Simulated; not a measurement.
The system is ZrPbO3.

```
CELL_PARAMETERS angstrom
4.20893 0.00000 0.00000
0.00000 4.20893 0.00000
0.00000 0.00000 4.20893
ATOMIC_POSITIONS crystal
Pb 0.50000 0.50000 0.50000
Zr 0.00000 0.00000 0.00000
O 0.00000 0.50000 0.00000
O 0.00000 0.00000 0.50000
O 0.50000 0.00000 0.00000
```

The cell is a database's computed one.

Base run:

```yaml
Program: an electronic-structure code
Functional: r2SCAN
Potentials_or_basis: built-in PAW
Cutoff: 500 eV
Density_cutoff: 2000 eV
k_mesh: 6 × 6 × 6
Occupations: fermi-dirac, width 0.05 eV
Spin: no spin polarisation
Hubbard_terms: Zr d U = 3 eV
```

Its results: band gap on the k mesh 2.68 eV, indirect (least direct gap 2.82 eV); pressure -4.1 GPa.

Problem. The run is repeated on the same cell with these changes: hubbard terms from Zr d U = 3 eV to Zr d U = 5 eV. What comes out?

Solution. Band gap on the k mesh 2.65 eV, indirect (least direct gap 2.80 eV); pressure -3.0 GPa.

Caveats: spin-orbit coupling is left out, which as a rule narrows the gap of such compounds by several tenths of an eV; the PAW data sets come from PBE, with cores solved anew for the run's functional, which leaves a small shift of forces and pressure; the density of states is complete only up to the lowest level of the last band computed.

A k mesh can miss the band edges.

Not every run made on this cell is shown here.

Run times: two timed runs behind this (inputs of 5 atoms) took 8.6 s of wall time each, on 2 threads of Arm Neoverse V1. Launch command: `dft run input.yaml --threads 2 --pin off --max-ram 5632MiB --backend cpu --events-out ev --progress --plain --runs-dir out`. The hosts were shared, so the times are rough. The program was a development build.
